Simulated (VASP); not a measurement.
A run of VASP 6.6.1 is set up as follows.

Contents of INCAR:

```
PREC = Accurate ; ENCUT = 520
EDIFF = 1E-7 ; ISMEAR = 0
SIGMA = 0.1 ; LREAL = F
LASPH = T ; NELM = 100
ALGO = Normal ; ISIF = 2
LWAVE = F ; LCHARG = F
GGA = PE ; NBANDS = 36
```

KPOINTS

```
regular mesh
0
Gamma
  12 12 4
```

POSCAR

```
GaSb
1.0
    4.3938492981      0.0000000000      0.0000000000
   -2.1969246491      3.8051851126      0.0000000000
    0.0000000000      0.0000000000     10.7626887871
Ga Sb
3 3
Direct
    0.0000000000      0.0000000000      0.0000000000
    0.3333333333      0.6666666667      0.3333333333
    0.6666666667      0.3333333333      0.6666666667
    0.6666666667      0.3333333333      0.4166666667
    0.3333333333      0.6666666667      0.0833333333
    1.0000000000      0.0000000000      0.7500000000
```

Potentials or basis: VASP PAW PBE potentials, release 64 (Ga_d, Sb).

Command:

```bash
$ cat potpaw_PBE.64/Ga_d/POTCAR potpaw_PBE.64/Sb/POTCAR > POTCAR
$ mpirun -np 1 vasp_std > vasp.out
```

What does it give for the band gap on the k mesh?

Zero (filled and empty bands touch).

What does it give for the pressure?

0.1 GPa.

Caveat: semilocal functionals underestimate gaps, and a narrow one can read as zero; spin-orbit coupling is left out, which moves the levels of the heavy elements.

**What was measured.**

A printed reference work, data compilation reports, for a bulk crystal of GaSb at 4.2 K: band gap 0.811 eV (direct).

Measured gap of GaSb: 0.811 eV (direct; 4.2 K; a printed reference work, data compilation). This calculation gives 0.00 eV (-0.81 eV). Spin-orbit coupling on Ga, Sb is left out. The value is that of PBE on a finite k mesh, which can miss the band edges, without temperature or zero-point motion. Semilocal functionals fall short of measured gaps as a rule.

Run time: the PBE single point behind this (6 atoms in its input) took 11 min of wall time on one MPI rank of Intel Xeon 8259CL. The host was shared with other jobs, which can slow a run.
